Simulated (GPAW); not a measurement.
The system is Ag2O.

```xyz
6
Lattice="4.7180 0.0000 0.0000 0.0000 4.7180 0.0000 0.0000 0.0000 4.7180" Properties=species:S:1:pos:R:3 pbc="T T T"
Ag    3.5385    1.1795    3.5385
Ag    3.5385    3.5385    1.1795
Ag    1.1795    3.5385    3.5385
Ag    1.1795    1.1795    1.1795
O     2.3590    2.3590    2.3590
O     0.0000    0.0000    0.0000
```

- Program: GPAW 26.7.0
- Task: relaxation of cell and atoms
- Functional: RPBE
- Potentials or basis: the program's PAW data sets (release 1.2.1) made for this functional
- Cutoff: 800 eV
- Basis: pw
- k mesh: 5 × 5 × 5
- Occupations: fermi-dirac, width 0.05 eV
- Spin: no spin polarisation

At the start: pressure 8.9 GPa; volume 17.50 Å³/atom.

Task: Where does the relaxation end?

Result: Over 4 steps the energy falls by 52.6 meV/atom and the volume is 19.57 Å³/atom (+11.8 %); space group Pn-3m (No. 224, to 0.05 Å).

The path:
```csv
step,energy change (eV),largest force (eV/Å),pressure (GPa),volume (Å³)
1,0.0000,0.0000,8.86,105.02
2,-0.0390,0.0000,8.17,105.75
3,-0.3095,0.0000,1.01,115.78
4,-0.3158,0.0000,0.15,117.42
```

Final structure:
```
CELL_PARAMETERS angstrom
4.89688 0.00000 0.00000
0.00000 4.89688 0.00000
0.00000 0.00000 4.89688
ATOMIC_POSITIONS crystal
Ag 0.75000 0.25000 0.75000
Ag 0.75000 0.75000 0.25000
Ag 0.25000 0.75000 0.75000
Ag 0.25000 0.25000 0.25000
O 0.50000 0.50000 0.50000
O 0.00000 0.00000 0.00000
```

Caveat: the real-space grid changes only in steps as the cell moves.

Cost: the RPBE cell relaxation behind this (6 atoms in its input) took 3.8 min of wall time on one thread of Arm Neoverse V2. The host was shared with other jobs, which can slow a run.
